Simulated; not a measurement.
Li₂GeTeO₆, single run

Input:

```yaml
crystal:
  lattice:
    - [2.524839, 4.373146, 0.0]
    - [-2.524839, 4.373146, 0.0]
    - [0.0, -2.91543, 4.829668]
  atoms:
    - { symbol: Li, position: [0.30167, 0.30167, 0.90501] }
    - { symbol: Li, position: [0.03233, 0.03233, 0.09699] }
    - { symbol: Ge, position: [0.50701, 0.50701, 0.52103] }
    - { symbol: Te, position: [0.82695, 0.82695, 0.48085] }
    - { symbol: O, position: [0.873, 0.617, 0.725] }
    - { symbol: O, position: [0.235, 0.873, 0.725] }
    - { symbol: O, position: [0.617, 0.235, 0.725] }
    - { symbol: O, position: [0.103, 0.455, 0.275] }
    - { symbol: O, position: [0.717, 0.103, 0.275] }
    - { symbol: O, position: [0.455, 0.717, 0.275] }
  symmetry: { tolerance: 0.0003 }
kpoints:
  mp_grid: { grid: [4, 4, 4], shift: [0, 0, 0] }
magnetization:
  spin_polarized: false
scf:
  occupations: { method: fermi_dirac }
  convergence: { dr2_threshold: 0.0 }
  max_iter: 50
hamiltonian:
  pseudopotentials: { kind: paw }
  xc: r2scan
basis:
  ecutwfc: 500
output:
  forces: true
  stress: true
  eigenvalues: true
```

Run with:

```bash
dft run input.yaml --threads 1 --pin off --max-ram 2560MiB --backend cpu --events-out ev --progress --plain --runs-dir out
```

Origin of the cell: a database entry, scaled a little.

Output:

```
Error: invalid value for `scf.convergence.dr2_threshold`: must be finite and > 0; got 0 eV
```

**Question.** What is wrong with this input?

**Answer.** It holds a threshold that can't be met: `scf.convergence.dr2_threshold` typed as 0.0. The input was rejected before any iteration.

The run behind this (10 atoms in its input) lasted 0.01 s of wall time on one thread of Arm Neoverse V2. The host was shared with other jobs. The program was a development build.
